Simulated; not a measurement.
Runs of the program on MnSe. It takes space group Fm-3m (No. 225, cubic). Conventional cell: a = 5.469 Å, b = 5.469 Å, c = 5.469 Å, α = 90.00°, β = 90.00°, γ = 90.00°. Se (site symmetry m-3m) is surrounded by 6 Mn at 2.73 Å. Around Mn (site symmetry m-3m) lie 6 Se at 2.73 Å. The cell is a database's computed one.

| task | level | spin | cell | k mesh | points for each segment of the path | mesh quality | gap on the mesh (eV) | pressure (GPa) | moment (μB) | relaxed volume (Å³/atom) |
| --- | --- | --- | --- | --- | --- | --- | --- | --- | --- | --- |
| band structure | RPBE | non-collinear, ferromagnetic start | as given | 6 × 6 × 6 | 14 | not flagged | none | (c) | 4.72 | - |
| band structure | LDA | non-collinear, ferromagnetic start, SOC | as given | 6 × 6 × 6 | 14 | not flagged | none | -10.1 | 4.53 | - |
| band structure | PBEsol | collinear, ferromagnetic start | as given | 8 × 8 × 8 | 14 | not flagged | none | (d) | 4.69 | - |
| band structure | PBEsol | non-collinear, ferromagnetic start, SOC | as given | 6 × 6 × 6 | 14 | not flagged | none | -6.7 | 4.63 | - |
| band structure | RPBE | collinear, ferromagnetic start | as given | 8 × 8 × 8 | 14 | not flagged | none | (a) | 4.76 | - |
| band structure | HSE06 | collinear, ferromagnetic start | as given | 4 × 4 × 4 | 4 | coarse | 1.00 | (b) | 5.00 | - |
| relaxation of cell and atoms | B3LYP | collinear, ferromagnetic start | relaxed | 4 × 4 × 4 | - | coarse | 1.53 | 0.0 | 5.00 | 21.73 |
| relaxation of cell and atoms | PBEsol | collinear, ferromagnetic start | relaxed | 8 × 8 × 8 | - | not flagged | - | 0.0 | 4.53 | 18.34 |

Alike in all rows: potentials or basis built-in PAW; cutoff (eV) 420; smearing fermi-dirac 0.05 eV.

**Question.** Estimate the missing entries.

**Answer.** (a) 0.4; (b) 1.3; (c) 0.1; (d) -6.2.

Caveats: some runs use coarse meshes; a cell with one magnetic atom can't hold antiferromagnetic order, which such compounds often take; the PAW data sets come from PBE, with cores solved anew for the run's functional, which leaves a small shift of forces and pressure; semilocal functionals often make such compounds metallic where correlation or magnetic order opens a gap, which also shifts bond lengths (some runs); the thresholds are loose for stress (some runs); the magnetic or orbital state may not be the lowest (some runs); the plane-wave basis is chosen anew once the cell has moved, so the energies of steps on either side of that aren't comparable (some runs).

A k mesh can miss the band edges, and rows without SOC leave out spin-orbit coupling on Se.

A gap of «none» marks a metal or a gap under the smearing width.

Runs at the PBE level aren't shown here.

Wall time of the runs with 2 atoms in the input: PBEsol band structure, 4.4 s; PBEsol cell relaxation, 7.7 s; RPBE band structure (2 runs), 4.4 to 16 s each; LDA band structure with spin-orbit coupling, 28 s; PBEsol band structure with spin-orbit coupling, 29 s; B3LYP cell relaxation, 84 s; HSE06 band structure, 3.3 min. They ran on 2 threads of Arm Neoverse V1 or Arm Neoverse V2. Launch command: `dft run input.yaml --threads 2 --pin off --max-ram 5632MiB --backend cpu --events-out ev --progress --plain --runs-dir out`. This isn't a like-for-like benchmark. The hosts were shared, and the program was a development build.
